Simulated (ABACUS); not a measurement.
# TiAs (P1) in ABACUS: convergence with wavefunction cutoff

Aim: find how far wavefunction cutoff must go before the results for TiAs settle, at RPBE. This setting moves, with any that are tied to it; all else stays.

Program: ABACUS 3.10.1. These are calculated values, not measurements. Logs are shortened: lines on timing, memory, paths and dates and some standing lists are left out, and cuts for length are marked.

### Step 1. The cell of the first run

The typed cell holds 4 atoms: a = 3.680 Å, b = 3.680 Å, c = 6.024 Å, α = 90.00°, β = 90.00°, γ = 120.00°.

The cell is a database's computed one.

The cell isn't the ideal one: atoms moved at random.

### Step 2. With wavefunction cutoff 30 Ry

INPUT

```
INPUT_PARAMETERS
suffix              TiAs
calculation         scf
basis_type          lcao
pseudo_dir          ./
orbital_dir         ./
symmetry            1
dft_functional      GGA_X_RPBE+GGA_C_PBE
ecutwfc             30
pseudo_rcut         10
nspin               1
nbands              33
ks_solver           genelpa
smearing_method     gauss
smearing_sigma      0.00734986
scf_thr             1e-07
scf_nmax            100
mixing_type         broyden
mixing_beta         0.7
cal_force           1
cal_stress          1
out_mul             1
```

STRU

```
ATOMIC_SPECIES
As 74.9216 As.upf
Ti 47.8670 Ti.upf

NUMERICAL_ORBITAL
As_confined-atom_7au_3s3p3d1f.orb
Ti_confined-atom_7au_4s3p3d1f.orb

LATTICE_CONSTANT
1.8897261246

LATTICE_VECTORS
3.6801875022 0.0000000000 0.0000000000
-1.8400937511 3.1871358676 0.0000000000
0.0000000000 0.0000000000 6.0236670400

ATOMIC_POSITIONS
Direct

As
0.0
2
0.3240840000 0.6748170000 0.2516860000 1 1 1
0.6680450000 0.3423120000 0.7575940000 1 1 1

Ti
0.0
2
0.0042420000 0.0050380000 0.0108530000 1 1 1
-0.0179660000 -0.0162200000 0.4981440000 1 1 1
```

KPT

```
K_POINTS
0
Gamma
6 6 4 0 0 0
```

Potentials or basis: PseudoDojo NC SR 0.4.1 PBE standard, TZDP LCAO (the cutoffs set its grid).

Command:

```
$ OMP_NUM_THREADS=1 mpirun -np 4 abacus > log
```

running log:

```text
ABACUS v3.10.1

               Atomic-orbital Based Ab-initio Computation at UStc

 ------------------------------------------------------------------------------------

 READING GENERAL INFORMATION
                           global_out_dir = OUT.TiAs/
                           global_in_card = INPUT
                               pseudo_dir = ./
                              orbital_dir = ./
                                    DSIZE = 4
                                    GSIZE = 1

 READING UNITCELL INFORMATION
                                    ntype = 2
                  lattice constant (Bohr) = 1.88973
              lattice constant (Angstrom) = 1

 READING ATOM TYPE 1
                               atom label = As
                      L=0, number of zeta = 3
                      L=1, number of zeta = 3
                      L=2, number of zeta = 3
                      L=3, number of zeta = 1
             number of atom for this type = 2

 READING ATOM TYPE 2
                               atom label = Ti
                      L=0, number of zeta = 4
                      L=1, number of zeta = 3
                      L=2, number of zeta = 3
                      L=3, number of zeta = 1
             number of atom for this type = 2

                        TOTAL ATOM NUMBER = 4
DIRECT COORDINATES
    atom                   x                   y                   z     mag                  vx                  vy                  vz
taud_As1            0.3240840000        0.6748170000        0.2516860000  0.0000        0.0000000000        0.0000000000        0.0000000000
taud_As2            0.6680450000        0.3423120000        0.7575940000  0.0000        0.0000000000        0.0000000000        0.0000000000
taud_Ti1            0.0042420000        0.0050380000        0.0108530000  0.0000        0.0000000000        0.0000000000        0.0000000000
taud_Ti2            0.9820340000        0.9837800000        0.4981440000  0.0000        0.0000000000        0.0000000000        0.0000000000

                          Volume (Bohr^3) = 476.791
                             Volume (A^3) = 70.6531

 Lattice vectors: (Cartesian coordinate: in unit of a_0)
             +3.68019                  +0                  +0
             -1.84009            +3.18714                  +0
                   +0                  +0            +6.02367
 Reciprocal vectors: (Cartesian coordinate: in unit of 2 pi/a_0)
            +0.271725           +0.156881                  -0
                   -0           +0.313761                  -0
                   +0                  -0           +0.166012
 The esolver type has been set to : ksdft_lcao

                PAO radial cut off (Bohr) = 10

 Read in pseudopotential file is As.upf
                     pseudopotential type = NC
          exchange-correlation functional = PBE
                 nonlocal core correction = 1
                        valence electrons = 15
[... 194 lines left out ...]
 -------------------------------------------

 SETUP SEARCHING RADIUS FOR PROGRAM TO SEARCH ADJACENT ATOMS
                  longest orb rcut (Bohr) = 7
   longest nonlocal projector rcut (Bohr) = 1.82
                     search radius (Bohr) = 17.6
              searching radius is (Bohr)) = 17.6
         searching radius unit is (Bohr)) = 1.89
                         PeriodicBoundary = 1
                        Radius(unit:lat0) = 9.34
                                   glayer = [ 4, 4, 3 ]
                             glayer_minus = [ 3, 3, 2 ]

Find the coordinate range of the input atom(unit:lat0).
                                  min_tau = [ -16.6, -9.55, -12 ]
                                  max_tau = [ 18.4, 12.7, 16.6 ]
                                BoxNumber = [ 7, 7, 5 ]

 SETUP EXTENDED REAL SPACE GRID FOR GRID INTEGRATION
                          real space grid = [ 25, 25, 40 ]
                 big cell numbers in grid = [ 5, 5, 8 ]
             meshcell numbers in big cell = [ 5, 5, 5 ]
                        extended fft grid = [ 6, 6, 5 ]
                dimension of extened grid = [ 18, 18, 19 ]
                            UnitCellTotal = 75
              Atom number in sub-FFT-grid = 4
    Local orbitals number in sub-FFT-grid = 138
                                ParaV.nnr = 151299
                                 init_chg = atomic

 LCAO ALGORITHM --------------- ION=   1  ELEC=   1--------------------------------

 Density error is 0.0375895340057
----------------------------------------------------------
     Energy           Rydberg                 eV
----------------------------------------------------------
 E_KohnSham     -662.5306876070      -9014.1924513137
 E_Harris       -662.6603524827      -9015.9566324534
 E_Fermi        1.0360437355         14.0960981796
----------------------------------------------------------
[... 124 lines left out ...]
 Density error is 2.15321565834e-08
----------------------------------------------------------
     Energy           Rydberg                 eV
----------------------------------------------------------
 E_KohnSham     -662.5585481805      -9014.5715138619
 E_KS(sigma->0) -662.5581046486      -9014.5654793010
 E_Harris       -662.5585471645      -9014.5715000383
 E_band         -50.2833922260       -684.1406490429
 E_one_elec     -273.6452172261      -3723.1341847225
 E_Hartree      163.7081435502       2227.3635612844
 E_xc           -131.1175636051      -1783.9459729073
 E_Ewald        -421.5030238357      -5734.8428483947
 E_entropy(-TS) -0.0008870638        -0.0120691218
 E_descf        0.0000000000         0.0000000000
 E_exx          0.0000000000         0.0000000000
 E_Fermi        1.0219876627         13.9048554982
----------------------------------------------------------

 charge density convergence is achieved
 final etot is -9014.5715139 eV
 EFERMI = 13.904855498 eV

 STATE ENERGY(eV) AND OCCUPATIONS    NSPIN == 1
 1/76 kpoint (Cartesian) = 0.0000 0.0000 0.0000 (337 pws)
       1       -43.5605      0.0138889
       2       -43.5186      0.0138889
       3       -22.1795      0.0138889
       4       -21.9604      0.0138889
       5       -21.9551      0.0138889
       6       -21.9531      0.0138889
[... 200 lines left out ...]
      32        15.3813        0.00000
      33        16.6138        0.00000

[... levels at 70 further k points ...]

 correction force for each atom along direction 1 is 0.00701768
 correction force for each atom along direction 2 is -0.00484203
 correction force for each atom along direction 3 is -0.0745007
------------------------------------------------------------------------------------------
 TOTAL-FORCE (eV/Angstrom)
------------------------------------------------------------------------------------------
                       As1         1.3764597464        -0.4174520181         0.2987704505
                       As2        -0.6710972990        -0.4477953239        -4.1917082545
                       Ti1        -0.5568592177         0.1764096352         1.7660421843
                       Ti2        -0.1485032297         0.6888377068         2.1268956197
------------------------------------------------------------------------------------------

----------------------------------------------------------------
 TOTAL-STRESS (KBAR)
----------------------------------------------------------------
       457.6283967838        -5.6732386246         1.8724245774
        -5.6732386246       455.7332929670        -0.9090799939
         1.8724245774        -0.9090799939       526.1941850307
----------------------------------------------------------------
 TOTAL-PRESSURE: 479.851958 KBAR

 --------------------------------------------
 !FINAL_ETOT_IS -9014.5715138619270874 eV
 --------------------------------------------
```

Wall time 8.3 s (4 MPI ranks of AMD EPYC 9R45 (Zen 5), shared host); peak memory 0.64 GiB.

What came out:

```
Free energy            : -9014.5715 eV
Pressure               : 48.0 GPa
Largest force          : 4.269 eV/Å
Band gap on the k mesh : none (metal or under the smearing width)
Mulliken charges       : As -0.57, -0.61; Ti +0.60, +0.57 e
```

### Step 3. With wavefunction cutoff 40 Ry

INPUT: that of step 2 with these lines changed.

```diff
@@ -8,3 +8,3 @@
 dft_functional      GGA_X_RPBE+GGA_C_PBE
-ecutwfc             30
+ecutwfc             40
 pseudo_rcut         10
```

STRU is that of step 2.

KPT is that of step 2.

Potentials or basis: PseudoDojo NC SR 0.4.1 PBE standard, TZDP LCAO (the cutoffs set its grid).

Command:

```
$ OMP_NUM_THREADS=1 mpirun -np 4 abacus > log
```

Wall time 9.4 s (4 MPI ranks of AMD EPYC 9R45 (Zen 5), shared host); peak memory 0.64 GiB.

Results:

| Item | Value |
| --- | --- |
| Free energy | -9011.1946 eV |
| Pressure | 16.1 GPa |
| Largest force | 1.465 eV/Å |
| Band gap on the k mesh | none (metal or under the smearing width) |
| Mulliken charges | As -0.49, -0.52; Ti +0.52, +0.49 e |

### Step 4. With wavefunction cutoff 50 Ry

INPUT: that of step 3 with these lines changed.

```diff
@@ -8,3 +8,3 @@
 dft_functional      GGA_X_RPBE+GGA_C_PBE
-ecutwfc             40
+ecutwfc             50
 pseudo_rcut         10
```

STRU is that of step 3.

KPT is that of step 3.

Command:

```
$ OMP_NUM_THREADS=1 mpirun -np 4 abacus > log
```

Run time: 10 s. Hardware: 4 MPI ranks of AMD EPYC 9R45 (Zen 5), shared host; peak memory 0.68 GiB.

Results:

```
Free energy            : -9010.7443 eV
Pressure               : 5.2 GPa
Largest force          : 0.811 eV/Å
Band gap on the k mesh : none (metal or under the smearing width)
Mulliken charges       : As -0.51, -0.54; Ti +0.54, +0.50 e
```

### Step 5. With wavefunction cutoff 65 Ry

INPUT: that of step 4 with these lines changed.

```diff
@@ -8,3 +8,3 @@
 dft_functional      GGA_X_RPBE+GGA_C_PBE
-ecutwfc             50
+ecutwfc             65
 pseudo_rcut         10
```

STRU is that of step 4.

KPT is that of step 4.

Command:

```
$ OMP_NUM_THREADS=1 mpirun -np 4 abacus > log
```

Wall time 11 s (4 MPI ranks of AMD EPYC 9R45 (Zen 5), shared host); peak memory 0.72 GiB.

The run converged. Its results:

- Free energy: -9010.7331 eV
- Pressure: 4.8 GPa
- Largest force: 0.812 eV/Å
- Band gap on the k mesh: none (metal or under the smearing width)
- Mulliken charges: As -0.51, -0.53; Ti +0.54, +0.51 e

### Step 6. With wavefunction cutoff 80 Ry

INPUT: that of step 5 with these lines changed.

```diff
@@ -8,3 +8,3 @@
 dft_functional      GGA_X_RPBE+GGA_C_PBE
-ecutwfc             65
+ecutwfc             80
 pseudo_rcut         10
```

STRU is that of step 5.

KPT is that of step 5.

Potentials or basis: PseudoDojo NC SR 0.4.1 PBE standard, TZDP LCAO (the cutoffs set its grid).

Command:

```
$ OMP_NUM_THREADS=1 mpirun -np 4 abacus > log
```

Run time: 13 s. Hardware: 4 MPI ranks of AMD EPYC 9R45 (Zen 5), shared host; peak memory 0.68 GiB.

The run converged. Its results:

```yaml
Free_energy: -9010.7331 eV
Pressure: 4.8 GPa
Largest_force: 0.813 eV/Å
Band_gap_on_the_k_mesh: none (metal or under the smearing width)
Mulliken_charges: As -0.51, -0.53; Ti +0.54, +0.51 e
```

### Step 7. With wavefunction cutoff 100 Ry

INPUT: that of step 6 with these lines changed.

```diff
@@ -8,3 +8,3 @@
 dft_functional      GGA_X_RPBE+GGA_C_PBE
-ecutwfc             80
+ecutwfc             100
 pseudo_rcut         10
```

STRU is that of step 6.

KPT is that of step 6.

Command:

```
$ OMP_NUM_THREADS=1 mpirun -np 4 abacus > log
```

Run time: 16 s. Hardware: 4 MPI ranks of AMD EPYC 9R45 (Zen 5), shared host; peak memory 0.72 GiB.

It converged, with:

```yaml
Free_energy: -9010.7330 eV
Pressure: 4.8 GPa
Largest_force: 0.813 eV/Å
Band_gap_on_the_k_mesh: none (metal or under the smearing width)
Mulliken_charges: As -0.51, -0.53; Ti +0.54, +0.51 e
```

### Step 8. With wavefunction cutoff 130 Ry

INPUT: that of step 7 with these lines changed.

```diff
@@ -8,3 +8,3 @@
 dft_functional      GGA_X_RPBE+GGA_C_PBE
-ecutwfc             100
+ecutwfc             130
 pseudo_rcut         10
```

STRU is that of step 7.

KPT is that of step 7.

Command:

```
$ OMP_NUM_THREADS=1 mpirun -np 4 abacus > log
```

It took 22 s on 4 MPI ranks of AMD EPYC 9R45 (Zen 5), shared host; peak memory 0.8 GiB.

The run converged. Its results:

```
Free energy            : -9010.7331 eV
Pressure               : 4.8 GPa
Largest force          : 0.813 eV/Å
Band gap on the k mesh : none (metal or under the smearing width)
Mulliken charges       : As -0.51, -0.53; Ti +0.54, +0.51 e
```

### Step 9. The series at a glance

```tsv
wavefunction cutoff	energy less the tightest run, at zero smearing (meV/atom)	pressure (GPa)	largest force (eV/Å)	SCF cycles	CPU time (s)
30 Ry	-959.58	47.99	4.269	13	33
40 Ry	-115.40	16.13	1.465	13	37
50 Ry	-2.81	5.16	0.811	13	42
65 Ry	-0.01	4.76	0.812	13	43
80 Ry	-0.01	4.76	0.813	13	51
100 Ry	0.01	4.76	0.813	13	63
130 Ry	0.00	4.76	0.813	13	88
```

Against the tightest run, the energy stays within 1 meV/atom from 65 Ry on; the pressure stays within 0.1 GPa from 65 Ry on; the largest force stays within 0.005 eV/Å from 50 Ry on. The tightest run that finished is the yardstick and may itself not be fully converged.

Caveats: the atomic orbitals were generated for these runs and aren't a published set; the potentials were made for another functional, which shifts forces and pressure; the basis of atomic orbitals isn't converged, which shifts pressures, moduli and gaps.
